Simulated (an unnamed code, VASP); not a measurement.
## Ga36N37 (start site: N_i (6-fold void)) in two plane-wave programs

One calculation is typed for both programs; each brings its own data sets. How far apart do they land? The cell is taken from a series of runs on this material, whose earlier steps may have relaxed, scaled, displaced or heated it; both programs get it as it stands.

Program: the unnamed code. Level of theory: plane waves, with VASP 6.6.1 beside it; r2SCAN. Results are calculated unless marked as measured.

## Step 1: Set-up

The cell holds 73 atoms: 36 Ga and 37 N. Cell: a = 9.550 Å, b = 9.550 Å, c = 10.368 Å, α = 90.0°, β = 90.0°, γ = 120.0°. It derives from GaN (GaN (P6_3mc)). Nearest the centre at fractional (0.667, 0.667, 0.094): N73 at 1.58 Å, Ga36 at 2.06 Å, N70 at 2.09 Å, Ga20 at 2.11 Å, Ga32 at 2.13 Å, N54 at 2.18 Å, Ga21 at 2.44 Å, N59 at 2.47 Å. The cell carries charge −1.

Coordinates:

```xyz
73
Lattice="9.5498 0.0000 0.0000 -4.7749 8.2704 0.0000 0.0000 0.0000 10.3677" Properties=species:S:1:pos:R:3 pbc="T T T"
Ga    1.5514    0.9157    2.5764
Ga   -0.0301    1.8494    5.1705
Ga    1.5717    0.9399    7.7657
Ga   -0.0329    1.8474   10.3580
Ga   -0.0532    3.6744    2.5840
Ga   -1.5742    4.6240    5.2174
Ga   -0.0140    3.6832    7.7679
Ga   -1.6265    4.6035   10.3353
Ga   -1.6188    6.4406    2.5600
Ga   -3.1805    7.3958    5.2079
Ga   -1.5993    6.4540    7.7811
Ga   -3.2202    7.3603   10.3257
Ga    4.7454    0.9465    2.5735
Ga    3.1586    1.8561    5.1507
Ga    4.7480    0.9312    7.7681
Ga    3.1489    1.8650   10.3382
Ga    2.9703    3.5946    2.5326
Ga    1.5629    4.6142    5.1539
Ga    3.1630    3.6915    7.6620
Ga    1.5645    4.5968   10.3408
Ga    1.5813    6.4229    2.5653
Ga   -0.0241    7.3698    5.1591
Ga    1.5672    6.4423    7.7708
Ga   -0.0181    7.3715    0.0025
Ga    7.9178    0.9152    2.5811
Ga    6.3531    1.8283    5.2157
Ga    7.9365    0.9269    7.7983
Ga    6.3312    1.8794   10.3511
Ga    6.5294    3.6318    2.6984
Ga    4.7717    4.6212    4.8823
Ga    6.3321    3.7004    7.6932
Ga    4.6969    4.5836   10.1702
Ga    4.8082    6.5931    2.6874
Ga    3.1354    7.3910    5.2076
Ga    4.7576    6.4298    7.6796
Ga    3.1857    7.3283   10.3602
N     1.5666    0.9417    4.5270
N    -0.0408    1.8366    1.9464
N     1.5553    0.9334    9.7077
N    -0.0281    1.8449    7.1245
N    -0.0207    3.6854    4.5342
N    -1.5700    4.6127    1.9097
N    -0.0370    3.6783    9.7073
N    -1.5898    4.6253    7.1511
N    -1.6164    6.4487    4.5242
N    -3.1812    7.3973    1.9000
N    -1.6063    6.4531    9.7261
N    -3.1756    7.3768    7.1404
N     4.7575    0.9405    4.5289
N     3.1195    1.7710    1.9229
N     4.7451    0.9366    9.7197
N     3.1621    1.8331    7.0925
N     3.1019    3.6663    4.4862
N     1.4457    4.6031    1.9185
N     3.0848    3.6519    9.5856
N     1.5523    4.6184    7.0954
N     1.5683    6.4530    4.5235
N    -0.0086    7.3730    1.9490
N     1.5663    6.4436    9.7225
N    -0.0169    7.3673    7.1195
N     7.9275    0.9349    4.5339
N     6.3450    1.8610    1.9405
N     7.9235    0.9212    9.7437
N     6.3470    1.8285    7.1536
N     6.4596    3.6347    4.6525
N     5.1118    4.7761    2.6788
N     6.3506    3.6921    9.6555
N     4.7509    4.6030    7.0150
N     4.7492    6.5766    4.6455
N     3.1778    7.3584    1.9517
N     4.7607    6.4608    9.6290
N     3.1408    7.3750    7.1450
N     4.2260    4.4754    1.5491
```

## Step 2: VASP: single point, r2SCAN

With cell and atoms fixed, the geometry can't cause a difference; cores, projectors, grids and the points listed under the comparison can.

Lines of VASP's logs that name or quote its potential files are left out.

File INCAR:

```
SYSTEM = Ga36N37
PREC = Accurate
ENCUT = 580
EDIFF = 1E-06
NELM = 120
ISMEAR = 0
SIGMA = 0.01
LREAL = Auto
ALGO = Normal
METAGGA = R2SCAN
LASPH = .TRUE.
NELECT = 654
NBANDS = 384
LORBIT = 11
LWAVE = .FALSE.
LCHARG = .FALSE.
ISIF = 2
ISYM = 0
GGA_COMPAT = .FALSE.
EFERMI = MIDGAP
LMIXTAU = .TRUE.
KPAR = 4
```

File POSCAR:

```
Ga36N37
1.0
    9.5498178172      0.0000000000      0.0000000000
   -4.7749089086      8.2703848312      0.0000000000
    0.0000000000      0.0000000000     10.3676634614
Ga N
36 37
Direct
    0.2178100000      0.1107200000      0.2485000000
    0.1086600000      0.2236200000      0.4987100000
    0.2214000000      0.1136500000      0.7490300000
    0.1082400000      0.2233700000      0.9990700000
    0.2165700000      0.4442800000      0.2492400000
    0.1147100000      0.5591000000      0.5032400000
    0.2212100000      0.4453500000      0.7492400000
    0.1080000000      0.5566300000      0.9968800000
    0.2198700000      0.7787600000      0.2469200000
    0.1140800000      0.8942500000      0.5023200000
    0.2227200000      0.7803700000      0.7505200000
    0.1077800000      0.8899600000      0.9959500000
    0.5541400000      0.1144500000      0.2482200000
    0.4429700000      0.2244300000      0.4968000000
    0.5534800000      0.1125900000      0.7492600000
    0.4424800000      0.2255000000      0.9971600000
    0.5283500000      0.4346300000      0.2442800000
    0.4426200000      0.5579200000      0.4971100000
    0.5543900000      0.4463500000      0.7390300000
    0.4417400000      0.5558200000      0.9974100000
    0.5538900000      0.7766200000      0.2474300000
    0.4430300000      0.8911100000      0.4976100000
    0.5535900000      0.7789600000      0.7495200000
    0.4437600000      0.8913100000      0.0002400000
    0.8844400000      0.1106600000      0.2489600000
    0.7757900000      0.2210700000      0.5030700000
    0.8871000000      0.1120700000      0.7521800000
    0.7765900000      0.2272400000      0.9984000000
    0.9032900000      0.4391300000      0.2602700000
    0.7790500000      0.5587700000      0.4709200000
    0.8867700000      0.4474300000      0.7420400000
    0.7689400000      0.5542200000      0.9809500000
    0.9020800000      0.7971900000      0.2592100000
    0.7751600000      0.8936700000      0.5022900000
    0.8869100000      0.7774500000      0.7407300000
    0.7766300000      0.8860900000      0.9992800000
    0.2209700000      0.1138600000      0.4366500000
    0.1067600000      0.2220700000      0.1877400000
    0.2192900000      0.1128600000      0.9363400000
    0.1085900000      0.2230700000      0.6871800000
    0.2206400000      0.4456200000      0.4373400000
    0.1144700000      0.5577400000      0.1842000000
    0.2185000000      0.4447500000      0.9363100000
    0.1131600000      0.5592600000      0.6897500000
    0.2206100000      0.7797300000      0.4363800000
    0.1141000000      0.8944300000      0.1832600000
    0.2219300000      0.7802600000      0.9381200000
    0.1134400000      0.8919500000      0.6887200000
    0.5550400000      0.1137200000      0.4368300000
    0.4337300000      0.2141400000      0.1854700000
    0.5535000000      0.1132500000      0.9375000000
    0.4419400000      0.2216500000      0.6841000000
    0.5464700000      0.4433100000      0.4327100000
    0.4296800000      0.5565800000      0.1850500000
    0.5438000000      0.4415600000      0.9245700000
    0.4417600000      0.5584300000      0.6843800000
    0.5543500000      0.7802500000      0.4363100000
    0.4448400000      0.8914900000      0.1879900000
    0.5535700000      0.7791200000      0.9377700000
    0.4436300000      0.8908000000      0.6867000000
    0.8866400000      0.1130400000      0.4373100000
    0.7769200000      0.2250200000      0.1871700000
    0.8854000000      0.1113900000      0.9398200000
    0.7751600000      0.2210900000      0.6899900000
    0.8961500000      0.4394800000      0.4487500000
    0.8240300000      0.5775000000      0.2583800000
    0.8882100000      0.4464300000      0.9313100000
    0.7757700000      0.5565600000      0.6766200000
    0.8949100000      0.7952000000      0.4480800000
    0.7776300000      0.8897300000      0.1882500000
    0.8891100000      0.7812000000      0.9287500000
    0.7747600000      0.8917400000      0.6891600000
    0.7130900000      0.5411300000      0.1494200000
```

File KPOINTS:

```
Points of the shifted mesh
8
Reciprocal
 0.2500000000  0.2500000000  0.2500000000 1
 0.2500000000  0.2500000000  0.7500000000 1
 0.2500000000  0.7500000000  0.2500000000 1
 0.2500000000  0.7500000000  0.7500000000 1
 0.7500000000  0.2500000000  0.2500000000 1
 0.7500000000  0.2500000000  0.7500000000 1
 0.7500000000  0.7500000000  0.2500000000 1
 0.7500000000  0.7500000000  0.7500000000 1
```

Potentials, in the order of the species: Ga_d and N (PBE family, release 64).

Started as:

```console
$ mpirun -np 8 vasp_std
```

Numbers of over 12 decimals in the logs are rounded to 6 here.

Output:

```text
[banner, memory and clock lines left out]
running    8 mpi-ranks, on    1 nodes
[...]
|                                                                             |
|           W    W    AA    RRRRR   N    N  II  N    N   GGGG   !!!           |
|           W    W   A  A   R    R  NN   N  II  NN   N  G    G  !!!           |
|           W    W  A    A  R    R  N N  N  II  N N  N  G       !!!           |
|           W WW W  AAAAAA  RRRRR   N  N N  II  N  N N  G  GGG   !            |
|           WW  WW  A    A  R   R   N   NN  II  N   NN  G    G                |
|           W    W  A    A  R    R  N    N  II  N    N   GGGG   !!!           |
|                                                                             |
|     For optimal performance we recommend to set                             |
|       NCORE = 2 up to number-of-cores-per-socket                            |
|     NCORE specifies how many cores store one orbital (NPAR=cpu/NCORE).      |
|     This setting can greatly improve the performance of VASP for DFT.       |
[...]
DAV:   5    -0.967567539851E+03   -0.64906E+02   -0.64244E+02 10512   0.491E+01BRMIX: very serious problems
 the old and the new charge density differ
 old charge density:   653.00000 new  654.00000
BRMIX: very serious problems
 the old and the new charge density differ
 old charge density:   653.00000 new  654.00000
BRMIX: very serious problems
 the old and the new charge density differ
 old charge density:   653.00000 new  654.00000
BRMIX: very serious problems
 the old and the new charge density differ
 old charge density:   653.00000 new  654.00000
    0.442E+01
DAV:   6    -0.841555797927E+03    0.12601E+03   -0.23764E+02 10112   0.579E+01    0.143E+01
DAV:   7    -0.788701450548E+03    0.52854E+02   -0.56211E+01  7168   0.167E+01    0.101E+01
DAV:   8    -0.826319713060E+03   -0.37618E+02   -0.23232E+01  7048   0.358E+01    0.486E+00
DAV:   9    -0.784996143351E+03    0.41324E+02   -0.11021E+01  6720   0.149E+01    0.407E+00
[...]
DAV:  24    -0.786043768048E+03    0.36302E-05   -0.66480E-06  6256   0.177E-02    0.339E-03
DAV:  25    -0.786043766295E+03    0.17532E-05   -0.77472E-07  3648   0.321E-03    0.292E-03
DAV:  26    -0.786043765315E+03    0.98010E-06   -0.29271E-07  3648   0.779E-03
   1 F= -.78604377E+03 E0= -.78604377E+03  d E =0.000000E+00
```

Parts of OUTCAR (step 2):

```text
  FREE ENERGIE OF THE ION-ELECTRON SYSTEM (eV)
  ---------------------------------------------------
  free  energy   TOTEN  =      -786.0437653152 eV

  energy  without entropy=     -786.0437653152  energy(sigma->0) =     -786.04376532

[... 1 further part left out ...]
```

The run ends at a pressure of 6.19 GPa, with forces up to 0.20 eV/Å.

## Step 3: unnamed code: single point, r2SCAN

The unnamed code runs on its PAW soft_1 files.

The same cell, functional and mesh now go to the unnamed code.

File input.yaml:

```yaml
crystal:
  checkpoint: "../qm1.relax.run"
  host: checkpoint
total_charge: -1
basis:
  ecutwfc: 500
  xc_grid: 2
hamiltonian:
  xc: r2scan
  pseudopotentials: { kind: paw, paw: { folder: soft_1 } }
kpoints:
  mp_grid: { grid: [2, 2, 2], shift: [0.5, 0.5, 0.5] }
scf:
  occupations: { method: fixed }
  max_iter: 100
output:
  forces: true
  charged_corrections:
    epsilon: [5.83, 5.83, 6.02]
    static_epsilon: [10.1, 10.1, 11.19]
    defect_position: [0.666667, 0.666667, 0.09375]
  eigenvalues: true
  eigenstates: { localisation: true }
checkpoint:
  read: "../qm1.relax.run"
  write: "../qm1.semi.run"
  compress: false
  write_wavefunctions: false
  write_every: 100000
```

Started as:

```console
$ dft run input.yaml --threads 32 --pin off --max-ram 84787MiB --backend cuda --events-out ev --progress --plain --runs-dir out --max-vram 78GiB
```

Output:

```text
crystal.checkpoint: the structure is that of <dir>, a `relax` run, at its step 19: its result, under r2scan at a charge of -1 e; 73 atoms read, 0 with a starting moment; crystal.structure_sha256 for this input is
Engine: dft, aarch64-unknown-linux-gnu
Pseudopotentials: kind: paw
Pseudopotential: Ga, paw, valence charge 13, recommended cutoff 500 eV (meta_gga), soft_1/Ga.paw
Pseudopotential: N, paw, valence charge 5, recommended cutoff 500 eV (meta_gga), soft_1/N.paw
Functional definition: r2SCAN
  parameter k0 = 0.174
  parameter k1 = 0.065
  parameter a1 = 4.9479
  exchange = r2scan_x(k0 = k0, k1 = k1, a1 = a1)
  correlation = r2scan_c
device memory: the entry about to start is reckoned to put 14.7 GiB on a device that reports 174.3 GiB free (of which the cap on the GPU budget leaves the run 78.0 GiB)
GPU FFT provider: cuFFT
GPU libraries: cuBLAS 13.8.1, cuFFT 12.4.0, cuSOLVER 12.3.2
GPU matrix products: emulated (plane waves: as basis.precision tells), large ones in fixed point in workspaces of 1.00 GiB
Crystal: 73 atoms, lattice volume = 818.845 Å³
Basis set: ecut = 500 eV, 20899 PW (Γ), exchange–correlation on 144×144×160 points (8 copies of the dense FFT grid, shifted against one another)
Bands: 400, of which v1, the nominal top of the filled ones, is band 327 counted from 1 (326 counted from 0)
Symmetry: 1 space group operations
Space group: P1 (ITA 1), of the structure as read, at distance tolerance 9.4e-5 Å
k-points: 4 of 8 (time reversal used)
Non-local potential: Ga, projectors of the file, l = 0: 2, l = 1: 2, l = 2: 3, l = 3: 1
Non-local potential: N, projectors of the file, l = 0: 2, l = 1: 2, l = 2: 1
PAW form: soft (Blöchl's): semilocal exchange-correlation on the pseudo side does not see the compensation charge
PAW frozen core: Ga, regenerated for the run's functional (the file was generated under x = pbe(κ = 0.804, μ = 0.219515), c = pbe(β = 0.066725))
PAW frozen core: N, regenerated for the run's functional (the file was generated under x = pbe(κ = 0.804, μ = 0.219515), c = pbe(β = 0.066725))
PAW one-centre angular grid: Ga, 590 points (default); XC on 160 Gauss nodes
PAW one-centre angular grid: N, 302 points (default); XC on 160 Gauss nodes
Initial density: read from a saved state, or passed on in memory by an earlier SCF of this step, an earlier step, the calling program or the single point that the run made first
Stability of the state it starts from, as read at its close in the unpolarized treatment: not read negative (Ritz values of 1 − χ₀K, real part plus size of imaginary part, from 1.0 to 1.2, by its mixing steps under no symmetry)
Initial wavefunctions: pseudopotential atomic-orbital guess — the wavefunctions supplied were not used: k-point sampling differs
GPU buffer pool allocated for 414720 grid points (all kernels)
GPU transforms: local potential: pruned to the plane-wave sphere, on 72×72×75; band sums: pruned to the plane-wave sphere, on 72×72×80
Functional: x = r2scan, c = r2scan; τ floored in thin density (d = 2e-4 eV/Å³)
iter 1 solved again at ethr=4.12e-6 eV; its pass at ethr=3.10e-3 eV (dr2=2.69e-2 eV) is discarded
SCF iter   1: F=—  HF=-150718.586760 eV  |Δ(HF+E_count)|=         —  Δρ=2.41e-3  dr2=2.80e-2  dr2_τ=2.04e-3  Hψ=7782
preconditioner: auto → Resta (q_TF=auto, 2.628 Å⁻¹)  ε∞=4.6  [insulator: Δε(μ)=1.495 eV  Ē_g=17.563 eV  n_scr=236 (ndim 8)  ℏωp=33.2 eV  f_vac=0.009  ε∞_Penn≈4.6]
SCF iter   2: F=—  HF=-150718.585931 eV  |Δ(HF+E_count)|=   8.29e-4  Δρ=1.23e-3  dr2=4.95e-3  dr2_τ=4.55e-4  Hψ=2626
SCF iter   3: F=—  HF=-150718.588473 eV  |Δ(HF+E_count)|=   2.54e-3  Δρ=4.15e-4  dr2=7.90e-4  dr2_τ=6.35e-5  Hψ=2636
SCF iter   4: F=—  HF=-150718.584916 eV  |Δ(HF+E_count)|=   3.56e-3  Δρ=8.33e-5  dr2=4.67e-5  dr2_τ=1.68e-6  Hψ=2488
SCF iter   5: F=—  HF=-150718.587367 eV  |Δ(HF+E_count)|=   2.45e-3  Δρ=4.54e-5  dr2=1.05e-5  dr2_τ=3.54e-7  Hψ=2624
SCF iter   6: F=—  HF=-150718.587372 eV  |Δ(HF+E_count)|=   5.29e-6  Δρ=1.04e-5  dr2=8.15e-7  dr2_τ=1.00e-7  Hψ=2636
SCF iter   7: F=-150718.587373 eV  HF=-150718.587373 eV  |Δ(HF+E_count)|=   5.47e-8  Δρ=2.99e-6  dr2=6.09e-8  dr2_τ=8.26e-9  Hψ=8419
SCF 1 converged in 7 iterations: F = -150718.587373 eV  dr2 = 6.09e-8
  greatest PAW one-centre occupation: 0.996 electrons in one spin orbital (limit 2), on the Ga atom at site 57 (counted from 0), in its partial waves of l = 2
SCF converged after 7 iterations
Free energy (F): -150718.587373 eV
Harris-Foulkes:  -150718.587373 eV  (|F-HF|=9.95e-9)
Internal energy: -150718.587373 eV  (E = F + TS)
E sigma→0 (E₀):  -150718.587373 eV
Fermi energy:    11.280870 eV
--- Per-component energies (eV) ---
  E_band       = -461.911739
  E_kinetic    = 8825.761552
  E_local      = -51075.225556  (includes V_loc(G=0)·N_el)
  E_nonlocal   = -1869.072453
  E_hartree    = 32415.553234
  E_xc         = -4246.123164
  E_vxc        = -5147.396257  (∫ρ·V_xc dr)
  E_paw        = -77228.100517  (= ΣΔE_a)
  E_vpaw       = -16307.819613  (= ΣTr[D̂ρ^β])
  E_aug_tail   = 0.000926  (compensation charges beyond the density's cutoff)
  E_vtau       = 280.730550  (kinetic-family band-sum trace: ∫τ·v_τ [+ j·A + Jᵃ·Aᵃ] dr)
  E_ewald      = -57516.777145
  E_core_change = -24.604250  (= ΣΔE_core)
  E_smearing   = -0.000000  (= −TS)
  E_closure    = -0.000000  (closes the sum)
  E_deformation_potential = -18.227233  (in the stress; not in F)
  Σ components = -150718.587373   (vs F -150718.587373, Δ=0.00e0)
--- Forces (eV/Å), atoms counted from 1 ---
  atom   1  Ga     0.01013568    -0.01087790    -0.01006081
  atom   2  Ga     0.01082752    -0.01289886     0.00334353
  atom   3  N      0.00227100     0.00211569     0.00821491
  atom   4  N     -0.02860913     0.01230345    -0.00301476
  atom   5  Ga    -0.00939005     0.00317027     0.00504787
  atom   6  Ga     0.01252071    -0.00611518     0.00794345
  [... 67 more lines of this table ...]
  max |Σ_I F_I| component: 9.99e-4 eV/Å
--- Charged-cell corrections in eV (Makov–Payne, q = -1.000 e, ε = [5.830, 5.830, 6.020] of the electrons, [10.100, 10.100, 11.190] with the ions) ---
  F (periodic)     = -150718.587373  (uncorrected; the corrections below are reported, never added to it)
  E_corr1          = +0.371140  (monopole, q²α_M/2ε̄L, of the cell on which ε is isotropic)
  F Makov-Payne    = n/a  (the rows are of the electrons' constant alone; dft place-levels tells what screens the charge)
  no potential alignment in this run, which stands beside a crystal: run the host's input off dft write-host-input, and read the two finished runs by dft place-levels (neither reads a slab, a wire or a sheet, whose cell leaves a vacuum)
--- Band table (eV) ---
  k-point 0: bands = ["-8.3834", "-7.0790", "-6.8992", "-6.8185", "-6.7674", "-6.6536", "-6.5748", "-6.4777", "-6.4639", "-6.4367", "-6.3857", "-6.3569", "-6.3440", "-6.3392", "-6.3258", "-6.3145", "-
  k-point 1: bands = ["-8.3834", "-7.0765", "-6.9009", "-6.8195", "-6.7709", "-6.6540", "-6.5704", "-6.4783", "-6.4630", "-6.4356", "-6.3839", "-6.3570", "-6.3456", "-6.3392", "-6.3254", "-6.3154", "-
  k-point 2: bands = ["-8.3863", "-7.1822", "-6.8873", "-6.7739", "-6.6507", "-6.5895", "-6.5584", "-6.5236", "-6.4701", "-6.4470", "-6.4267", "-6.4141", "-6.3442", "-6.3365", "-6.3269", "-6.3250", "-
  k-point 3: bands = ["-8.3863", "-7.1805", "-6.8897", "-6.7768", "-6.6511", "-6.5850", "-6.5596", "-6.5233", "-6.4690", "-6.4481", "-6.4259", "-6.4129", "-6.3411", "-6.3361", "-6.3329", "-6.3251", "-
```

Run time: 3.1 s. Hardware: 1 × NVIDIA GB200 (shared by up to 2 runs) with 32 threads of Arm Neoverse V2, shared host; peak memory 1.8 GiB.

## Step 4: Differences

Known differences besides the potentials themselves: VASP keeps PBE cores, the unnamed code makes them for the functional; fixed occupations in the unnamed code, narrow Gaussian smearing in VASP; the cutoff is 500 eV in the unnamed code and 580 eV in VASP (PREC = Accurate, projectors in real space). Total energies have different zeros and are not compared.

Compared:

```
              quantity  unnamed  VASP  difference
gap on the k mesh (eV)   1.532  1.513      +0.019
```

Forces on 8 of the 73 atoms, those with the largest forces and the largest differences (eV/Å; atoms numbered as in POSCAR):

```
atom         unnamed x, y, z           VASP x, y, z
Ga17  -0.032, -0.024, -0.005  -0.057, -0.043, 0.023
Ga29    0.045, -0.021, 0.000   0.066, -0.046, 0.004
Ga33     0.016, 0.046, 0.031    0.001, 0.080, 0.028
 N46    0.010, -0.010, 0.068   0.017, -0.014, 0.059
 N50   -0.033, 0.036, -0.050  -0.022, 0.029, -0.057
 N66   -0.110, 0.126, -0.176  -0.104, 0.113, -0.126
 N68   -0.018, 0.015, -0.014  -0.020, 0.014, -0.061
 N73    0.030, -0.091, 0.164   0.021, -0.072, 0.128
```

The forces differ by 9.4 meV/Å r.m.s., which is 38.6 % of the r.m.s. force of 0.024 eV/Å (both taken over all components). A gap on the mesh is an upper bound, since the band edges may lie between its points. The cell carries a charge of -1 e against a uniform background, so its pressure also hangs on how the neutralising background is counted, and in a defect's cell a gap may be the spacing between its levels.

## Step 5: Results

| Item | Value |
| --- | --- |
| difference in gap on the k mesh (single point, r2SCAN) | 0.019 eV |
| r.m.s. force difference (single point, r2SCAN) | 9.4 meV/Å |

**Reading.** The r.m.s. force difference is 9.4 meV/Å (single point, r2SCAN), within the 12 meV/Å picked in this series as the mark of a large difference. How closely two codes agree says nothing of how well the functional describes the real material.

[Lines on the potential files, build, host, timing and source positions are cut from VASP's logs without a mark.]

[Logs are printed without paths, hosts, clocks, repeated set-up lines and the standing remarks that a program may print on its own settings, such as how far it seeks lower states.]

[Hosts, paths, dates, database ids (printed as entryN), source tags and the programs' standing remarks are cut or masked in the printed files.]

[VASP runs that did not converge can be left out without a line of their own.]
